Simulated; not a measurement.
Input for the program (plane-wave DFT, PAW):

```yaml
crystal:
  lattice:
    - [-0.023648, 2.91393612, 2.94657036]
    - [2.95845348, -0.0161102, 2.93903256]
    - [2.99392548, 2.94187032, -0.0515822]
  atoms:
    - { symbol: Ca, position: [0.0328112314, -0.0153518268, 0.0148308525] }
    - { symbol: Se, position: [0.4671887686, 0.5153518268, 0.4851691475] }
basis:
  ecutwfc: 420
kpoints:
  mp_grid: { grid: [8, 8, 8] }
hamiltonian:
  xc: pbesol
scf:
  occupations: { method: gaussian, width: 0.02 }
output:
  forces: true
  stress: true
  eigenvalues: true
```

Run as
```bash
dft run input.yaml --threads 1 --pin off --max-ram 1331MiB --backend cpu --events-out ev --progress --plain --runs-dir out
```

Method: DFT PBEsol, scalar-relativistic, plane waves, PAW.

From the run's log, abridged (final results; tables in files aren't shown):

```
SCF 1 converged in 6 iterations: F = -7221.871771 eV  dr2 = 3.45e-9
SCF converged after 6 iterations
Free energy (F): -7221.871771 eV
Harris-Foulkes:  -7221.871771 eV  (|F-HF|=2.00e-9)
Internal energy: -7221.871771 eV  (E = F + TS)
E sigma→0 (E₀):  -7221.871771 eV
Fermi energy:    7.848110 eV
--- Per-component energies (eV) ---
  E_band       = -515.222477
  E_kinetic    = 398.632610
  E_local      = -3232.936184  (includes V_loc(G=0)·N_el)
  E_nonlocal   = -529.140721
  E_hartree    = 1482.175947
  E_xc         = -240.645892
  E_vxc        = -270.388524  (∫ρ·V_xc dr)
  E_paw        = -2703.971144  (= ΣΔE_a)
  E_vpaw       = 154.257388  (= ΣTr[D̂ρ^β])
  E_aug_tail   = -0.000600  (compensation charges beyond the density's cutoff)
  E_ewald      = -2397.113032
  E_core_change = 1.127245  (= ΣΔE_core)
  E_smearing   =  0.000000  (= −TS)
--- Forces (eV/Å), atoms counted from 1 ---
  atom   1  Ca     0.00801439    -1.13602707    -0.23773145
  atom   2  Se    -0.00801365     1.13601719     0.23773137
--- Stress (GPa, compression-positive) ---
       -2.398640      -0.100281       0.523518
       -0.100281       4.438339      -0.119812
        0.523518      -0.119812      -1.321333
  P = ⅓ Tr σ = 0.2395 GPa (2.395 kbar)
--- Band table (eV; the first three rows and the last of 260) ---
  k-point 0: bands = ["-39.0443", "-39.0403", "-39.0370", "-39.0348", "-39.0317", "-32.6172", "-13.7220", "-13.6989", "-13.6954", "-4.9189", "6.6519", "6.7363", "6.8033", "9.9758", "10.5695", "10.7317", "10.8883"]
  k-point 1: bands = ["-39.0443", "-39.0403", "-39.0370", "-39.0348", "-39.0317", "-32.6162", "-13.7318", "-13.7044", "-13.7002", "-4.8299", "5.9036", "6.5887", "6.6636", "10.3595", "10.6878", "10.8418", "11.1037"]
  k-point 2: bands = ["-39.0443", "-39.0403", "-39.0370", "-39.0347", "-39.0317", "-32.6139", "-13.7685", "-13.7118", "-13.7037", "-4.6048", "4.7672", "6.2096", "6.2968", "10.4218", "11.1992", "11.2803", "12.2831"]
  k-point 259: bands = ["-39.0443", "-39.0403", "-39.0369", "-39.0347", "-39.0316", "-32.6098", "-13.8309", "-13.7181", "-13.7051", "-4.2261", "3.6218", "5.5862", "5.6940", "11.1026", "12.2114", "12.4445", "12.4935"]
```

Self-consistency was reached.

Timing: the PBEsol single point behind this (2 atoms in its input) needed 34 s of wall time on one thread (processor not recorded). The program was a development build.
